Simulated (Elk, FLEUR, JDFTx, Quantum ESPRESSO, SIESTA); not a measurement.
TePb: 5 runs at one level of theory

```
Pb Te
1.0
     0.00000    3.23100    3.23100
     3.23100    0.00000    3.23100
     3.23100    3.23100    0.00000
Pb Te
1 1
Direct
  0.00000 0.00000 0.00000
  0.50000 0.50000 0.50000
```

Alike in all runs: task equation of state; functional LDA; k mesh 7 × 7 × 7; occupations fermi-dirac, width 0.05 eV; no spin polarisation; no spin-orbit coupling. LDA stands for any of its common fits.

| program and potentials | plane-wave cutoff (eV) | notes | equilibrium volume (Å³/atom) | bulk modulus (GPa) |
| --- | --- | --- | --- | --- |
| JDFTx, PseudoDojo-SR-LDA-0.4.1-standard with smoothed tails | 1088 | - | 32.46 | 48.8 |
| SIESTA, files PseudoDojo sr-lda-0.4.1-standard, DZP (energy shift 0.003 Ry; two zetas on semicore shells) | - | atomic basis | 32.81 | 49.7 |
| Quantum ESPRESSO, PseudoDojo 0.4.1 SR LDA standard | 1088 | - | 32.45 | 48.8 |
| Elk, all-electron APW+lo, large basis | - | - | 32.48 | 48.2 |
| FLEUR, all-electron, FLAPW | - | - | 32.45 | 48.8 |

The equilibrium volume spans 32.45 (FLEUR, all-electron, FLAPW) to 32.81 Å³/atom (SIESTA, files PseudoDojo sr-lda-0.4.1-standard, DZP (energy shift 0.003 Ry; two zetas on semicore shells)), with all-electron results at 32.45 to 32.48. The bulk modulus spans 48.2 (Elk, all-electron APW+lo, large basis) to 49.7 GPa (SIESTA, files PseudoDojo sr-lda-0.4.1-standard, DZP (energy shift 0.003 Ry; two zetas on semicore shells)), with all-electron results at 48.2 to 48.8. Rows in atomic bases carry the error of their basis and grid, which can be large.

The functional is the same throughout but for its coding, so the spread measures potentials, basis and numerics; runs on potential files found faulty are left out.

Wall times with 2 atoms in the input: LDA equation of state in Quantum ESPRESSO, 3.1 min on one thread of Intel Xeon Platinum 8375C (Ice Lake). The times give a sense of scale. The hosts were shared with other jobs. Quantum ESPRESSO was version 7.5.
